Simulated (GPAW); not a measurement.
# GaAs (F-43m) in GPAW: a series of runs, part 2 of 3

GPAW 26.7.0. The steps go on from the part before.

## Step 3: Equation of state, PBE

File run.py:

```python
from ase.eos import EquationOfState
from ase.io import Trajectory, read
from ase.units import GPa
from gpaw import GPAW, PW

atoms = read('GaAs.cif')

traj = Trajectory('eos.traj', 'w')
volumes, energies = [], []
for x in [0.94, 0.96, 0.98, 1.0, 1.02, 1.04, 1.06]:
    a = atoms.copy()
    a.set_cell(atoms.cell * x**(1 / 3), scale_atoms=True)
    calc = GPAW(mode=PW(600),
                xc='PBE',
                kpts={'size': (8, 8, 8), 'gamma': True},
                occupations={'name': 'fermi-dirac', 'width': 0.05},
                nbands=11,
                convergence={'density': 1e-05, 'energy': 1e-05},
                maxiter=150,
                txt=f'eos-{x:.2f}.txt')
    a.calc = calc
    energies.append(a.get_potential_energy(force_consistent=True))
    volumes.append(a.get_volume())
    p = -a.get_stress()[:3].mean() / GPa
    calc.write(f'eos-{x:.2f}.gpw')
    traj.write(a)
    print(f'{x:.2f} {volumes[-1]:10.4f} A^3 {energies[-1]:14.6f} eV {p:9.3f} GPa', flush=True)

v0, e0, B = EquationOfState(volumes, energies, eos='birchmurnaghan').fit()
print(f'V0 = {v0:.4f} A^3, E0 = {e0:.6f} eV, B0 = {B / GPa:.2f} GPa')
```

File GaAs.cif:

```cif
data_GaAs
_cell_length_a 3.99776961
_cell_length_b 3.99776961
_cell_length_c 3.99776961
_cell_angle_alpha 60.00000000
_cell_angle_beta 60.00000000
_cell_angle_gamma 60.00000000
_space_group_name_H-M_alt 'P1'
_space_group_name_Hall 'P 1'
_space_group_IT_number 1
loop_
_space_group_symop_operation_xyz
'x,y,z'
loop_
_atom_site_label
_atom_site_type_symbol
_atom_site_symmetry_multiplicity
_atom_site_Wyckoff_symbol
_atom_site_fract_x
_atom_site_fract_y
_atom_site_fract_z
_atom_site_occupancy
As1 As 1 a 0.7500000000 0.7500000000 0.7500000000 1
Ga1 Ga 1 a 0.0000000000 0.0000000000 0.0000000000 1
```

Potentials or basis: GPAW PAW data sets (gpaw-data 1.2.1), pw.

Started as:

```
$ OMP_NUM_THREADS=1 python run.py
```

Output:

```text
__  _  _
 | _ |_)|_||  |
 |__||  | ||/\| - 26.7.0

Input parameters:
  mode=PW(ecut=600.0),
  convergence={'density': 1e-05, 'energy': 1e-05},
  kpts=MonkhorstPack(size=(8, 8, 8), gamma=True),
  maxiter=150,
  nbands=11,
  occupations=Occupations(name='fermi-dirac', width=0.05),
  xc=XC(name='PBE')

Diagonalizing LCAO Hamiltonian
Converting LCAO to pw mode

                        As

       Ga

Atoms  # Å, Bohr magnetons
|   | symbol |        x |        y |        z |    initial magnetic moments |
|---|--------|----------|----------|----------|-----------------------------|
| 0 |     As | 5.874239 | 3.391494 | 2.398148 | ( 0.0000,  0.0000,  0.0000) |
| 1 |     Ga | 0.000000 | 0.000000 | 0.000000 | ( 0.0000,  0.0000,  0.0000) |

Unit cell  # Å
| periodic |        x |        y |        z |  lengths |    angles |
|----------|----------|----------|----------|----------|-----------|
|      yes | 3.916160 | 0.000000 | 0.000000 | 3.916160 | 60.000000 |
|      yes | 1.958080 | 3.391494 | 0.000000 | 3.916160 | 60.000000 |
|      yes | 1.958080 | 1.130498 | 3.197531 | 3.916160 | 60.000000 |

Number of symmetries: 24
Symmetry operations  # r_c * U_cc + t_c -> r_c
|    | kind |            matrix            |
|----|------|------------------------------|
|  0 |  E   |  1, 0, 0,  0, 1, 0,  0, 0, 1 |
|  1 |  σ   |  1, 0, 0,  0, 0, 1,  0, 1, 0 |
|  2 |  σ   |  1, 0,-1,  0, 1,-1,  0, 0,-1 |
|  3 |  C3  |  1, 0,-1,  0, 0,-1,  0, 1,-1 |
|  4 |  C3  |  1,-1, 0,  0,-1, 1,  0,-1, 0 |
|  5 |  σ   |  1,-1, 0,  0,-1, 0,  0,-1, 1 |
|  6 |  σ   |  0, 1, 0,  1, 0, 0,  0, 0, 1 |
|  7 |  C3  |  0, 1, 0,  0, 0, 1,  1, 0, 0 |
|  8 |  C2  |  0, 1,-1,  1, 0,-1,  0, 0,-1 |
|  9 |  S4  |  0, 1,-1,  0, 0,-1,  1, 0,-1 |
| 10 |  C3  |  0, 0, 1,  1, 0, 0,  0, 1, 0 |
| 11 |  σ   |  0, 0, 1,  0, 1, 0,  1, 0, 0 |
| 12 |  S4  |  0, 0,-1,  1, 0,-1,  0, 1,-1 |
| 13 |  C3  |  0, 0,-1,  0, 1,-1,  1, 0,-1 |
| 14 |  S4  |  0,-1, 1,  1,-1, 0,  0,-1, 0 |
| 15 |  C2  |  0,-1, 1,  0,-1, 0,  1,-1, 0 |
| 16 |  C3  |  0,-1, 0,  1,-1, 0,  0,-1, 1 |
| 17 |  S4  |  0,-1, 0,  0,-1, 1,  1,-1, 0 |
| 18 |  S4  | -1, 1, 0, -1, 0, 1, -1, 0, 0 |
| 19 |  C3  | -1, 1, 0, -1, 0, 0, -1, 0, 1 |
| 20 |  C3  | -1, 0, 1, -1, 1, 0, -1, 0, 0 |
| 21 |  S4  | -1, 0, 1, -1, 0, 0, -1, 1, 0 |
| 22 |  σ   | -1, 0, 0, -1, 1, 0, -1, 0, 1 |
| 23 |  C2  | -1, 0, 0, -1, 0, 1, -1, 1, 0 |

BZ-sampling:
  Number of BZ points: 512
  Number of IBZ points: 29

  Monkhorst-Pack size: [8, 8, 8]
  Monkhorst-Pack shift: [0.0625, 0.0625, 0.0625]

K-points  # in reciprocal-cell coordinates
|     |                                coordinates |     weight |
|-----|--------------------------------------------|------------|
|   0 | (  0.00000000,   0.00000000,   0.00000000) | 0.00195312 |
|   1 | (  0.12500000,   0.12500000,   0.00000000) | 0.01171875 |
|   2 | (  0.12500000,   0.12500000,   0.12500000) | 0.01562500 |
|   3 | (  0.25000000,   0.12500000,   0.12500000) | 0.02343750 |
|   4 | (  0.25000000,   0.25000000,   0.00000000) | 0.01171875 |
|   5 | (  0.25000000,   0.25000000,   0.12500000) | 0.04687500 |
|   6 | (  0.25000000,   0.25000000,   0.25000000) | 0.01562500 |
|   7 | (  0.37500000,   0.25000000,  -0.37500000) | 0.04687500 |
|   8 | (  0.37500000,   0.25000000,   0.12500000) | 0.04687500 |
|   9 | (  0.37500000,   0.25000000,   0.25000000) | 0.04687500 |
| ... |                                            |            |
|  28 | (  0.50000000,   0.50000000,   0.50000000) | 0.00781250 |

Plane wave coefficients: 1428
Cutoff: 600.0 eV

Spin-components: 1 (collinear spins)
Bands:           11
Projectors:      10
Spin-degeneracy: 2
Datatype:        complex128

Parallelization:
  kpt:    1
  domain: 1
  band:   1

Density:
  Valence electrons: 8.0
  Components: 1
  Grid points: [24 24 24]
  Charge: 0.0  # |e|

Potential:
  Grid points: [24 24 24]

species:
  As:
    name:    Arsenic
    Z:       33.0
    valence: 5
    core:    28
    charge:  0.0  # [|e|]
    compensation charges:
      type: gauss
      rc: 0.33  # [Å]
      lmax: 2
    cutoffs:
      filter: 1.87  # [Å]
      core: 2.96  # [Å]
    projectors
    | kind |    occ | energy [eV] | rcut [Å] |
    |------|--------|-------------|----------|
    |   4s |  2.000 |     -14.487 |    1.058 |
    |   4p |  3.000 |      -5.196 |    1.058 |
    |    s |        |      12.725 |    1.058 |
    |    p |        |      22.016 |    1.058 |
    |    d |        |       0.000 |    1.058 |

    Using partial waves for As as LCAO basis

  Ga:
    name:    Gallium
    Z:       31.0
    valence: 3
    core:    28
    charge:  0.0  # [|e|]
    compensation charges:
      type: gauss
      rc: 0.37  # [Å]
      lmax: 2
    cutoffs:
      filter: 2.06  # [Å]
      core: 4.17  # [Å]
    projectors
    | kind |    occ | energy [eV] | rcut [Å] |
    |------|--------|-------------|----------|
    |   4s |  2.000 |      -8.945 |    1.164 |
    |   4p |  1.000 |      -2.580 |    1.164 |
    |    s |        |      18.266 |    1.164 |
    |    p |        |      24.631 |    1.164 |
    |    d |        |       0.000 |    1.164 |

    Using partial waves for Ga as LCAO basis

Reference energy: -114387.645129  # eV

eigensolver:
  PPCG
  Converge bands: occupied
  niter=2

density mixing:
  MSR1-Mixer
  Pratt-step length: 0.05
  Maximum mixing coefficient: 0.75
  Old densities: 10
  SVD Regularization: 0.005
  Good broyden scale: 1.0
  Trust region scale: 1.0
  Backstep threshold: 4.0
  History deletion threshold: 6.0
  Fourier metric: weight=20.0, sigma=0.015

occupation numbers:
  Fermi-Dirac:
    width: 0.0500  # eV

poisson solver:
  ecut: 4800.0  # eV

xc functional:
  name: PBE with 2 nearest neighbor stencil

convergence criteria:
- Maximum integral of absolute [dens]ity change: 1e-05 electrons / valence electron
- Maximum [total energy] change in last 3 cyles: 1e-05 eV / valence electron
- Maximum integral of absolute [eigenst]ate change: 4e-08 eV^2 / valence electron
maximum number of iterations: 150

SCF iterations
|iter     | |      energy | eigst |  dens |
|---------|-|-------------|-------|-------|
|iter:   1| |   -8.203549 | -0.62 |       |
|iter:   2| |   -8.185466 | -3.03 | -0.89 |
|iter:   3| |   -8.106249 | -2.15 | -0.92 |
|iter:   4| |   -8.108437 | -3.64 | -1.52 |
|iter:   5| |   -8.108820 | -4.64 | -2.04 |
|iter:   6| |   -8.108838 | -5.97 | -2.78 |
|iter:   7| |   -8.108838c| -7.48c| -3.54 |
|iter:   8| |   -8.108838c| -8.53c| -4.05 |
|iter:   9| |   -8.108838c| -9.31c| -5.45c|

Converged in 9 steps
Energy contributions relative to reference atoms: (reference = -114387.645129)

Energy contributions:
  Kinetic:          35.945821
  Coulomb:         -31.396119
  Zero:              0.021593
  External:          0.000000
  Xc:              -12.680134
  Entropy:          -0.000000
  Spinorbit:         0.000000
  ----------------------------
  Free energy:      -8.108838
  Extrapolated:     -8.108838

dipole moment: (-14.970574, -8.643265, -6.111711)  # |e|*Ang

Fermi level: 6.147
Eigenvalues  # (at kpt = [0.000, 0.000, 0.000])
| band index |      eig [eV] | occ [0-2] |
|------------|---------------|-----------|
|          0 |        -7.572 |     2.000 |
|          1 |         5.588 |     2.000 |
|          2 |         5.588 |     2.000 |
|          3 |         5.588 |     2.000 |
|          4 |         6.659 |     0.000 |
|          5 |         9.379 |     0.000 |
|          6 |         9.379 |     0.000 |
|          7 |         9.379 |     0.000 |
|          8 |        13.450 |     0.000 |
|          9 |        15.825 |     0.000 |
|         10 |        15.825 |     0.000 |

Gap: 1.071 eV
Transition (v -> c):
  (s=0, k=0, n=3, [0.00, 0.00, 0.00]) -> (s=0, k=0, n=4, [0.00, 0.00, 0.00])
No difference between direct/indirect transitions

Stress tensor  # eV/Ang^3
|         x |         y |         z |
|-----------|-----------|-----------|
| -0.063681 |  0.000000 |  0.000000 |
|  0.000000 | -0.063681 |  0.000000 |
|  0.000000 |  0.000000 | -0.063681 |

# Writing to eos-0.94.gpw (mode='')
```

What came out:

* Equilibrium volume: 23.99 Å³/atom (rough: see the caveat)
* Bulk modulus: 62 GPa (rough)

Energy against volume, from the lowest point:
```
volume (Å³/atom)  energy (meV/atom)
          21.234              78.12
          21.686              52.45
          22.138              32.57
          22.590              17.91
          23.041               7.91
          23.493               2.09
          23.945               0.00
```

Caveat: the minimum lies near or beyond the end of the volumes run.

## Step 4: Band structure, optPBE-vdW, spin-orbit coupling, no magnetisation

File run.py:

```python
import numpy as np
from ase.dft.bandgap import bandgap
from ase.io import read, write
from gpaw import GPAW, PW
from gpaw.spinorbit import soc_eigenstates

atoms = read('GaAs.xyz')

calc = GPAW(mode=PW(600),
            xc={'name': 'optPBE-vdW', 'backend': 'libvdwxc'},
            kpts={'size': (8, 8, 8), 'gamma': True},
            occupations={'name': 'fermi-dirac', 'width': 0.05},
            nbands=11,
            convergence={'density': 1e-05, 'energy': 1e-05},
            maxiter=150,
            txt='gpaw.txt')
atoms.calc = calc
energy = atoms.get_potential_energy()
forces = atoms.get_forces()
calc.write('gs.gpw')
write('result.traj', atoms)
print(f'Energy: {energy:.6f} eV')
print('Forces (eV/A):')
print(forces.round(4))
print('Fermi level:', round(calc.get_fermi_level(), 4), 'eV')
print(f'Gap: {bandgap(calc)[0]:.4f} eV, direct: {bandgap(calc, direct=True)[0]:.4f} eV')

path = atoms.cell.bandpath('GXWKGLUWLK,UX', npoints=100, eps=1e-4)
bs_calc = calc.fixed_density(kpts=path, symmetry='off', nbands=21,
                             convergence={'bands': 'CBM+6.0', 'eigenstates': 1e-6}, txt='bands.txt')
bs = bs_calc.band_structure()
bs.write('bs.json')
print(f'Gap on the path: {bandgap(bs_calc)[0]:.4f} eV')

soc = soc_eigenstates(bs_calc, theta=90, phi=45)
np.savetxt('soc_bands.dat', soc.eigenvalues(), fmt='%.4f')
mesh = soc_eigenstates('gs.gpw', theta=90, phi=45)
np.savetxt('soc_mesh.dat', mesh.eigenvalues(), fmt='%.4f')
print('Fermi level with spin-orbit coupling:', round(mesh.fermi_level, 4), 'eV')
```

File GaAs.xyz:

```xyz
2
Lattice="0.0000000000 2.8268500000 2.8268500000 2.8268500000 0.0000000000 2.8268500000 2.8268500000 2.8268500000 0.0000000000" Properties=species:S:1:pos:R:3 pbc="T T T"
As     4.2402750000      4.2402750000      4.2402750000
Ga     0.0000000000      0.0000000000      0.0000000000
```

Started as:

```
$ OMP_NUM_THREADS=1 python run.py
```

It converged, with:

```yaml
Free_energy: -39.7693 eV
Band_gap_on_the_k_mesh: 0.48 eV, direct
Band_gap_along_the_path: 0.48 eV, direct
```

Levels at the corners of the path, in eV from the valence-band top:
| point | band 5 | band 6 | band 7 | band 8 | band 9 | band 10 | band 11 | band 12 |
| --- | --- | --- | --- | --- | --- | --- | --- | --- |
| Γ | 0.00 | 0.00 | 0.00 | 0.00 | 0.48 | 0.48 | 3.54 | 3.54 |
| X | -2.81 | -2.81 | -2.72 | -2.72 | 1.42 | 1.42 | 1.60 | 1.60 |
| W | -3.70 | -3.57 | -3.43 | -3.39 | 4.43 | 4.62 | 4.67 | 4.70 |
| K | -3.97 | -3.91 | -2.35 | -2.35 | 1.91 | 1.91 | 4.54 | 4.61 |
| Γ | 0.00 | 0.00 | 0.00 | 0.00 | 0.48 | 0.48 | 3.54 | 3.54 |
| L | -1.36 | -1.36 | -1.14 | -1.14 | 0.95 | 0.95 | 4.53 | 4.53 |
| U | -3.97 | -3.91 | -2.35 | -2.35 | 1.91 | 1.91 | 4.54 | 4.61 |
| W | -3.70 | -3.57 | -3.43 | -3.39 | 4.43 | 4.62 | 4.67 | 4.70 |
| L | -1.36 | -1.36 | -1.14 | -1.14 | 0.95 | 0.95 | 4.53 | 4.53 |
| K | -3.97 | -3.91 | -2.35 | -2.35 | 1.91 | 1.91 | 4.54 | 4.61 |
| U | -3.97 | -3.91 | -2.35 | -2.35 | 1.91 | 1.91 | 4.54 | 4.61 |
| X | -2.81 | -2.81 | -2.72 | -2.72 | 1.42 | 1.42 | 1.60 | 1.60 |

Caveat: spin-orbit coupling was added after a scalar SCF, so levels and gaps hold it while energy, forces, pressure and moments don't; this program's spin-orbit splittings come out too wide for heavy elements; the PAW data sets were made with another functional, which shifts forces and pressure a little.

(Part 2 of 3 ends here.)
